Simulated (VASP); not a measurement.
Runs of VASP 6.6.1 on DyN. It takes space group Fm-3m (No. 225, cubic). Conventional cell: a = 4.905 Å, b = 4.905 Å, c = 4.905 Å, α = 90.00°, β = 90.00°, γ = 90.00°. Dy (site symmetry m-3m) has 6 N at 2.45 Å as nearest neighbours. N (site symmetry m-3m) is surrounded by 6 Dy at 2.45 Å. 

| task | potentials or basis | cell | cutoff (eV) | smearing | gap on the mesh (eV) | pressure (GPa) | moment (μB) | relaxed volume (Å³/atom) |
| --- | --- | --- | --- | --- | --- | --- | --- | --- |
| single point | VASP PAW PBE potentials, release 64 (Dy, N) | as given | 520 | gaussian 0.029 eV | none | -1.4 | 5.02 | - |
| band structure | VASP PAW PBE potentials, release 64 (Dy_3, N), 4f in core | as given | 600 | fermi-dirac 0.05 eV | 0.11 | (c) | 0.00 | - |
| relaxation of cell and atoms | VASP PAW PBE potentials, release 64 (Dy_3, N), 4f in core | relaxed | 680 | fermi-dirac 0.05 eV | (a) | 0.0 | 0.00 | 14.78 |
| relaxation of cell and atoms | VASP PAW PBE potentials, release 64 (Dy, N_s) | relaxed | 480 | fermi-dirac 0.05 eV | none | 0.0 | (b) | 14.65 |

Alike in all rows: level PBE; spin collinear, ferromagnetic start; k mesh 9 × 9 × 9.

Q: Fill in the values left out.

A: (a) 0.12; (b) 5.01; (c) 0.3.

Caveats: the magnetic or orbital state may not be the lowest; spin-orbit coupling is left out, which moves the levels of the heavy elements; without U or exact exchange the f levels are misplaced, which can close gaps and shift moments and volumes (some runs); the 4f electrons are frozen in the core as for a trivalent ion, so they carry no moment and show no levels (some runs); an odd mesh through Γ misses points on the zone boundary, where band edges often lie (some runs).

A k mesh can miss the band edges, and the runs leave out spin-orbit coupling on Dy.

A gap of «none» marks a metal or a gap under the smearing width.

The runs don't all hold the same shells in valence.

Wall-clock times with 2 atoms in the input: PBE band structure, 2.5 min; PBE cell relaxation (2 runs), 90 s to 4.5 min each; PBE single point, 3.9 min. They ran on one MPI rank of Intel Xeon Platinum 8488C (Sapphire Rapids). Launch command: `mpirun -np 1 vasp_std > vasp.out`. Each time covers all that its run computed. The hosts were shared with other jobs.
